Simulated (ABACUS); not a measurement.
Wanted: the native input for an ABACUS 3.10.1 run.

* Task: single point
* Functional: PBEsol
* Potentials or basis: PseudoDojo NC SR 0.4.1 PBEsol standard
* Cutoff: 1143 eV
* Density cutoff: 4572 eV
* Basis: plane waves
* k mesh: 7 × 7 × 6
* Occupations: fermi-dirac, width 0.05 eV
* Spin: no spin polarisation
* Radial cutoff of the potentials (pseudo_rcut): 7 bohr
* SCF threshold on the density: 1e-08
* Max SCF steps: 100
* Eigensolver: dav
* Mixing: broyden
* Mixing share: 0.7
* Symmetry key: 1

The system is TiP.

```xyz
4
Lattice="4.2339 0.0000 0.0000 -2.1170 3.6667 0.0000 0.0000 0.0000 4.8709" Properties=species:S:1:pos:R:3 pbc="T T T"
Ti    0.0000    2.4444    1.2177
Ti    2.1170    1.2222    3.6532
P     2.1170    1.2222    1.2177
P     0.0000    2.4444    3.6532
```

The cell comes from a database or a generator and needn't be the stable form of this composition.

The input as run:

INPUT

```
INPUT_PARAMETERS
suffix              TiP
calculation         scf
basis_type          pw
pseudo_dir          ./
symmetry            1
dft_functional      pbesol
ecutwfc             84
pseudo_rcut         7
nspin               1
nbands              21
ks_solver           dav
smearing_method     fd
smearing_sigma      0.00367493
scf_thr             1e-08
scf_nmax            100
mixing_type         broyden
mixing_beta         0.7
cal_force           1
cal_stress          1
out_chg             1
out_pot             2
out_elf             1
```

STRU

```
ATOMIC_SPECIES
Ti 47.8670 Ti.upf
P 30.9738 P.upf

LATTICE_CONSTANT
1.8897261246

LATTICE_VECTORS
4.2339101657 0.0000000000 0.0000000000
-2.1169550828 3.6666737608 0.0000000000
0.0000000000 0.0000000000 4.8709240000

ATOMIC_POSITIONS
Direct

Ti
0.0
2
0.3333333333 0.6666666667 0.2500000000 1 1 1
0.6666666667 0.3333333333 0.7500000000 1 1 1

P
0.0
2
0.6666666667 0.3333333333 0.2500000000 1 1 1
0.3333333333 0.6666666667 0.7500000000 1 1 1
```

KPT

```
K_POINTS
0
Gamma
7 7 6 0 0 0
```

Potentials or basis: PseudoDojo NC SR 0.4.1 PBEsol standard, plane waves.

The run is started by

```bash
$ OMP_NUM_THREADS=1 mpirun -np 4 abacus > log
```

Results of the run:

```yaml
Pressure: -3.6 GPa
Band_gap_on_the_k_mesh: none (metal or under the smearing width)
```

Caveat: there are fewer bands than atomic start orbitals, so a level may be missed at k points of high symmetry.

Wall time 22 s on 4 MPI ranks on Intel(R) Xeon(R) 6975P-C (Granite Rapids) (shared host), peak memory 0.32 GiB a rank.
